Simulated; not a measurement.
A series in volume scale on SrO

All results are calculated. Free energy against uniform scaling of the volume at fixed shape and fractions; periodic cell, basis, potentials, k mesh and filling as listed.

The cell before it is scaled or strained (space group P6_3/mmc, No. 194):
```
cell vectors (Å)
   3.5533     0.0000     0.0000
  -1.7766     3.0772     0.0000
   0.0000     0.0000     6.2173
atoms (fractions of the cell vectors)
Sr  0.33333  0.66667  0.25000
Sr  0.66667  0.33333  0.75000
O   0.00000  0.00000  0.00000
O   0.00000  0.00000  0.50000
```

Settings of every row: functional PBEsol; dispersion D3(BJ)+ATM; potentials PAW; wave cutoff 530 eV; density cutoff 2120 eV; k mesh 6x6x3; k shift 0x0x0; occupations cold; smearing width 0.02 eV; spin none.

Limits: the cell comes from a prototype or a list of computed structures and needn't be the stable phase.

```csv
row,volume scale,V (Å³/atom),energy above lowest point (meV/atom)
1,0.88,14.956,27.2
2,0.92,15.636,3.4
3,0.96,16.316,0
4,1,16.995,12.8
5,1.04,17.675,38.6
6,1.08,18.355,?
7,1.12,19.035,118.8
```

Question: what energy above lowest point should row 6 give?

Worked fit of energy above lowest point. Take u = (V_r/V)^(2/3) − 1 with V_r = 16.655 Å³ an atom, which is twice the finite (Eulerian) strain; such expansions in the strain, on which the Birch-Murnaghan equation of state is built, carry the rest volume and the bulk modulus. The shown rows have u = 0.07437, 0.04299, 0.0138, -0.01338, -0.03885, -0.0852. Least squares give energy above lowest point = 4.61 − 476.5 × u + 10328 × u² + 2224 × u³ meV/atom; a parabola predicts inner rows, each left out in turn, worse (root mean square 0.36 against 0.042 meV/atom). All shown rows lie on it to the printed digit. Its lowest point lies at u = 0.0229, or V = 16.1 Å³ an atom, and the curvature there gives the bulk modulus at fixed shape and fractions, B = (4/9)(1 + u)² E″(u)/V = 97 GPa. Letting shape and atoms relax would as a rule lower it, by much in layered, chain or molecular crystals. The withheld row has u = -0.06274, so the fit gives 4.61 − 476.5 × (-0.06274) + 10328 × (-0.06274)² + 2224 × (-0.06274)³ = 74.6 meV/atom.

The calculation gave 74.6 meV/atom. The fit meets it to the printed digit.

Time and hardware: 7 timed runs behind this (inputs of 4 atoms) needed 1.4 to 1.5 s of wall time each (median 1.4 s), on one thread of Arm Neoverse V2. The hosts were shared with other jobs. The program was a development build.
